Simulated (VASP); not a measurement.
# SiS2 (I-42d) in VASP: further runs

The runs below take SiS2 through single point, with r2SCAN.

All numbers are computed with VASP 6.6.1; they aren't measurements. Logs are shortened: lines on timing, memory, paths and dates and some standing lists are left out, and cuts for length are marked.

## Step 1: The structure

The structure is tetragonal, space group I-42d (No. 122). The conventional cell has a = 5.559 Å, b = 5.559 Å, c = 8.674 Å, α = 90.00°, β = 90.00°, γ = 90.00°. Around S (site symmetry 2) lie 2 Si at 2.14 Å. Si (site symmetry -4) has 4 S at 2.14 Å as nearest neighbours.

The cell comes from a database or a generator and needn't be the stable form of this composition.

## Step 2: Single point, r2SCAN

Input file INCAR:

```
SYSTEM = SiS2
PREC = Accurate ; ENCUT = 460
EDIFF = 0.01 ; ISMEAR = 0
SIGMA = 0.05 ; LREAL = .FALSE.
LASPH = .TRUE. ; NELM = 100
ALGO = Normal ; ISIF = 2
LWAVE = .FALSE. ; LCHARG = .FALSE.
METAGGA = R2SCAN ; LMIXTAU = .TRUE.
ADDGRID = .FALSE.
```

Input file KPOINTS:

```
Automatic mesh
0
G
  4 4 4
  0 0 0
```

Input file POSCAR:

```
SiS2
1.0
   -2.7796146958      2.7796146958      4.3369798791
    2.7796146958     -2.7796146958      4.3369798791
    2.7796146958      2.7796146958     -4.3369798791
S Si
4 2
Direct
    0.6579888700      0.6250000000      0.5329888700
    0.3750000000      0.9079888700      0.0329888700
    0.8750000000      0.3420111300      0.9670111300
    0.0920111300      0.1250000000      0.4670111300
    0.0000000000      0.0000000000      0.0000000000
    0.7500000000      0.2500000000      0.5000000000
```

Potentials or basis: VASP PAW PBE potentials, release 64 (S, Si).

Command:

```bash
> cat potpaw_PBE.64/S/POTCAR potpaw_PBE.64/Si/POTCAR > POTCAR
> mpirun -np 1 vasp_std > vasp.out
```

OUTCAR:

```text
SYSTEM = SiS2
   PREC = Accurate
   ENCUT = 460
   EDIFF = 0.01
   ISMEAR = 0
   LREAL = .FALSE.
   LASPH = .TRUE.
   NELM = 100
   ISIF = 2
   METAGGA = R2SCAN

 Found     13 irreducible k-points:

 Following reciprocal coordinates:
            Coordinates               Weight
  0.000000  0.000000  0.000000      1.000000
  0.250000  0.000000 -0.000000      8.000000
  0.500000  0.000000 -0.000000      4.000000
  0.250000  0.250000 -0.000000      8.000000
  0.500000  0.250000 -0.000000     16.000000
 -0.250000  0.250000  0.000000      4.000000
   k-points           NKPTS =     13   k-points in BZ     NKDIM =     13   number of bands    NBANDS=     20
   number of dos      NEDOS =    301   number of ions     NIONS =      6
   total plane-waves  NPLWV =  74088
   dimension x,y,z NGX =    42 NGY =   42 NGZ =   42
   dimension x,y,z NGXF=    84 NGYF=   84 NGZF=   84
   ions per type =               4   2
   NGX,Y,Z   is equivalent  to a cutoff of  11.93, 11.93, 11.93 a.u.
   NGXF,Y,Z  is equivalent  to a cutoff of  23.86, 23.86, 23.86 a.u.
 SYSTEM =  SiS2
   PREC   = accura    normal or accurate (medium, high low for compatibility)
   ISTART =      0    job   : 0-new  1-cont  2-samecut
   ICHARG =      2    charge: 1-file 2-atom 10-const
   ISPIN  =      1    spin polarized calculation?
   LNONCOLLINEAR =      F non collinear calculations
   LSORBIT =      F    spin-orbit coupling
   LASPH  =      T    aspherical Exc in radial PAW
   ENCUT  =  460.0 eV  33.81 Ry    5.81 a.u.  10.24 10.24 10.24*2*pi/ulx,y,z
   NELM   =    100;   NELMIN=  2; NELMDL= -5     # of ELM steps
   EDIFF  = 0.1E-01   stopping-criterion for ELM
   LREAL  =      F    real-space projection
   EDIFFG = 0.1E+00   stopping-criterion for IOM
   NSW    =      0    number of steps for IOM
   IBRION =     -1    ionic relax: 0-MD 1-quasi-New 2-CG
   NFREE  =      0    steps in history (QN), initial steepest desc. (CG)
   ISIF   =      2    stress and relaxation
   ISYM   =      2    0-nonsym 1-usesym 2-fastsym
   POTIM  = 0.5000    time-step for ionic-motion
   TEBEG  =    0.0;   TEEND  =   0.0 temperature during run
   PSTRESS=    0.0 pullay stress
   NELECT =      32.0000    total number of electrons
   NUPDOWN=      -1.0000    fix difference up-down
   EMIN   =  10.00;   EMAX   =-10.00  energy-range for DOS
   EFERMI =   0.00;   METHOD = LEGACY
   ISMEAR =     0;   SIGMA  =   0.05  broadening in eV -4-tet -1-fermi 0-gaus
   EFERMI_NEDOS =   21; number of points for ismear=-14 and -15
   IALGO  =     38    algorithm
   IMIX   =      4    mixing-type and parameters
     AMIX     =   0.40;   BMIX     =  1.00
     AMIX_MAG =   1.60;   BMIX_MAG =  1.00
  volume/ion in A,a.u.               =      22.34       150.75
  Fermi-wavevector in a.u.,A,eV,Ry     =   1.015592  1.919191 14.033419  1.031427
  Thomas-Fermi vector in A             =   2.148887
   LORBIT       =      0    0 simple, 1 ext, 2 COOP (PROOUT), +10 PAW based schemes
   METAGGA = R2SCAN    functional components
   LHFCALC =     F    Hartree Fock is set to
   AEXX    =    0.0000 exact exchange contribution
   IVDW    =     0    specifies the selected vdW correction
   LEPSILON=     F    determine dielectric tensor
   LRPA    =     F    only Hartree local field effects (RPA)
 non-spin polarized calculation
 Gauss-broadening in eV      SIGMA  =   0.05
  energy-cutoff  :      460.00
  volume of cell :      134.03
 maximum number of plane-waves:      3028
 NGX is ok and might be reduce to    42
   NGX = 21   NGY = 21   NGZ = 21

 number of electron      32.0000003 magnetization

 Free energy of the ion-electron system (eV)
  ---------------------------------------------------
  ext. energy  EPLUGINS =         0.00000000
  ---------------------------------------------------
  free energy    TOTEN  =       -54.05888846 eV

  energy without entropy =      -54.05888846  energy(sigma->0) =      -54.05888846

 E-fermi :   2.5372     XC(G=0):  -9.2642

 val. band max:        2.2595190260   @ k =  -0.2500   0.5000   0.2500
 cond. band min:       5.9622251037   @ k =   0.0000   0.0000   0.0000
 fundamental gap:      3.7027060777
 Fermi energy:         2.5372031828

 k-point     1 :       0.0000    0.0000    0.0000
  band No.  band energies     occupation
      1     -12.3972      2.00000
      2      -9.9569      2.00000
      3      -9.9569      2.00000
      4      -9.4427      2.00000
      5      -6.2418      2.00000
      6      -2.6203      2.00000
[... 12 lines left out ...]
     19       7.2588      0.00000
     20       8.5517      0.00000

 k-point     2 :       0.2500    0.0000   -0.0000
  band No.  band energies     occupation
      1     -12.1748      2.00000
      2     -10.2813      2.00000
      3     -10.0014      2.00000
      4      -9.6313      2.00000
      5      -5.8227      2.00000
      6      -3.0499      2.00000
[... 12 lines left out ...]
     19       7.5149      0.00000
     20       8.0823      0.00000

 k-point     3 :       0.5000    0.0000   -0.0000
  band No.  band energies     occupation
      1     -11.8216      2.00000
      2     -10.7884      2.00000
      3     -10.0217      2.00000
      4      -9.7539      2.00000
      5      -5.3990      2.00000
      6      -3.2716      2.00000
[... 12 lines left out ...]
     19       7.4440      0.00000
     20       7.8463      0.00000

 k-point     4 :       0.2500    0.2500   -0.0000
  band No.  band energies     occupation
      1     -11.8562      2.00000
      2     -10.6644      2.00000
      3     -10.0614      2.00000
      4      -9.8152      2.00000
      5      -5.3137      2.00000
      6      -3.5732      2.00000
[... 12 lines left out ...]
     19       7.4310      0.00000
     20       7.7548      0.00000

 k-point     5 :       0.5000    0.2500   -0.0000
  band No.  band energies     occupation
      1     -11.6806      2.00000
      2     -10.8917      2.00000
      3     -10.0589      2.00000
      4      -9.8335      2.00000
      5      -5.1453      2.00000
      6      -3.9057      2.00000
[... 12 lines left out ...]
     19       7.4406      0.00000
     20       7.7788      0.00000

 k-point     6 :      -0.2500    0.2500    0.0000
  band No.  band energies     occupation
      1     -12.0863      2.00000
      2     -10.4144      2.00000
      3     -10.0196      2.00000
      4      -9.6369      2.00000
      5      -5.7215      2.00000
      6      -3.5400      2.00000
[... 12 lines left out ...]
     19       7.7614      0.00000
     20       8.2480      0.00000

 [... further k-points ...]
[... 5 lines left out ...]
  --------------------------------------------------------------------------------------
  -------------------------------------------------------------------------------------
  Total       -0.2077929     -0.2077929     -0.1642148      0.0000000      0.0000000     -0.0000000
  in kB       -2.4838465     -2.4838465     -1.9629370      0.0000000      0.0000000     -0.0000000
  external PRESSURE =      -2.3102100 kB  Pullay stress =       0.0000000 kB

 VOLUME and BASIS-vectors are now :
 -----------------------------------------------------------------------------
  energy-cutoff  :      460.00
  volume of cell :      134.03
      direct lattice vectors                 reciprocal lattice vectors
    -2.779614696  2.779614696  4.336979879     0.000000000  0.179881046  0.115287600
     2.779614696 -2.779614696  4.336979879     0.179881046  0.000000000  0.115287600
     2.779614696  2.779614696 -4.336979879     0.179881046  0.179881046  0.000000000

 POSITION                                       TOTAL-FORCE (eV/Angst)
 -----------------------------------------------------------------------------------
      1.38981      1.57320      3.25273         0.000000     -0.005182     -0.000000
      1.57320     -1.38981      5.42122        -0.005182      0.000000     -0.000000
      1.20641      4.16942      1.08424         0.005182      0.000000     -0.000000
      1.38981      1.20641     -1.08424         0.000000      0.005182     -0.000000
      0.00000      0.00000      0.00000        -0.000000     -0.000000      0.000000
     -0.00000      2.77961      2.16849        -0.000000      0.000000      0.000000
 -----------------------------------------------------------------------------------
    total drift:                               -0.000011     -0.000011     -0.000003

  FREE ENERGIE OF THE ION-ELECTRON SYSTEM (eV)
  ---------------------------------------------------
  free  energy   TOTEN  =       -54.0588884599 eV

  energy  without entropy=      -54.0588884599  energy(sigma->0) =      -54.05888846
```

Run time: 48 s. Hardware: 1 thread of Intel Xeon 6975P-C (Granite Rapids), shared host; peak memory 0.27 GiB.

The run converged, but some of its settings lie outside the range that counts as converged, so its numbers aren't taken as properties of the crystal.

What came out:

- Free energy: -54.0589 eV
- Pressure: -0.2 GPa
- Largest force: 0.005 eV/Å
- Band gap on the k mesh: 3.70 eV, indirect (least direct gap 3.72 eV)

Caveat: the PAW data sets were made with another functional, which shifts forces and pressure a little.

## Step 3: Single point, r2SCAN

INCAR is that of step 2.

KPOINTS is that of step 2.

Input file POSCAR:

```
SiS2
1.0
   -2.7796146958      2.7796146958      4.3369798791
    2.7796146958     -2.7796146958      4.3369798791
    2.7796146958      2.7796146958     -4.3369798791
S Si
4 2
Direct
    0.6525810000      0.6317180000      0.5363740000
    0.3806210000      0.9097170000      0.0530570000
    0.8524550000      0.3049460000      0.9274980000
    0.0943080000      0.1160910000      0.4721760000
   -0.0045980000      0.0174430000      0.0215570000
    0.7224980000      0.2493950000      0.4768160000
```

Potentials or basis: VASP PAW PBE potentials, release 64 (S, Si).

Command:

```bash
> cat potpaw_PBE.64/S/POTCAR potpaw_PBE.64/Si/POTCAR > POTCAR
> mpirun -np 1 vasp_std > vasp.out
```

It took 2.1 min on 1 thread of Intel Xeon 6975P-C (Granite Rapids), shared host; peak memory 0.29 GiB.

The run converged, but some of its settings lie outside the range that counts as converged, so its numbers aren't taken as properties of the crystal.

Results:

```yaml
Free_energy: -53.5585 eV
Pressure: 3.6 GPa
Largest_force: 2.326 eV/Å
Band_gap_on_the_k_mesh: 3.61 eV, indirect (least direct gap 3.63 eV)
```

Caveat: the PAW data sets were made with another functional, which shifts forces and pressure a little.

## Step 4: Single point, r2SCAN

Edit INCAR of step 3 so:

```diff
@@ -2,3 +2,3 @@
 PREC = Accurate ; ENCUT = 460
-EDIFF = 0.01 ; ISMEAR = 0
+EDIFF = 0.001 ; ISMEAR = 0
 SIGMA = 0.05 ; LREAL = .FALSE.
```

KPOINTS is that of step 3.

Input file POSCAR:

```
SiS2
1.0
   -2.7796146958      2.7796146958      4.3369798791
    2.7796146958     -2.7796146958      4.3369798791
    2.7796146958      2.7796146958     -4.3369798791
S Si
4 2
Direct
    0.6579888700      0.6250000000      0.5329888700
    0.3750000000      0.9079888700      0.0329888700
    0.8750000000      0.3420111300      0.9670111300
    0.0920111300      0.1250000000      0.4670111300
    0.0000000000      0.0000000000      0.0000000000
    0.7500000000      0.2500000000      0.5000000000
```

Command:

```bash
> cat potpaw_PBE.64/S/POTCAR potpaw_PBE.64/Si/POTCAR > POTCAR
> mpirun -np 1 vasp_std > vasp.out
```

Wall time 56 s (1 thread of Intel Xeon 6975P-C (Granite Rapids), shared host); peak memory 0.27 GiB.

The run converged, but some of its settings lie outside the range that counts as converged, so its numbers aren't taken as properties of the crystal.

Results:

* Free energy: -54.0583 eV
* Pressure: 0.2 GPa
* Largest force: 0.005 eV/Å
* Band gap on the k mesh: 3.70 eV, indirect (least direct gap 3.72 eV)

Caveat: the PAW data sets were made with another functional, which shifts forces and pressure a little.

## Step 5: The reference run

An earlier run on the cell as given: functional PBE; potentials or basis VASP PAW PBE potentials, release 64 (S, Si); cutoff 520 eV; k mesh 7 × 7 × 7; occupations fermi-dirac, width 0.05 eV; no spin polarisation.

- Pressure: 1.9 GPa
- Largest force: 0.214 eV/Å
- Band gap on the k mesh: 3.26 eV, indirect (least direct gap 3.36 eV)
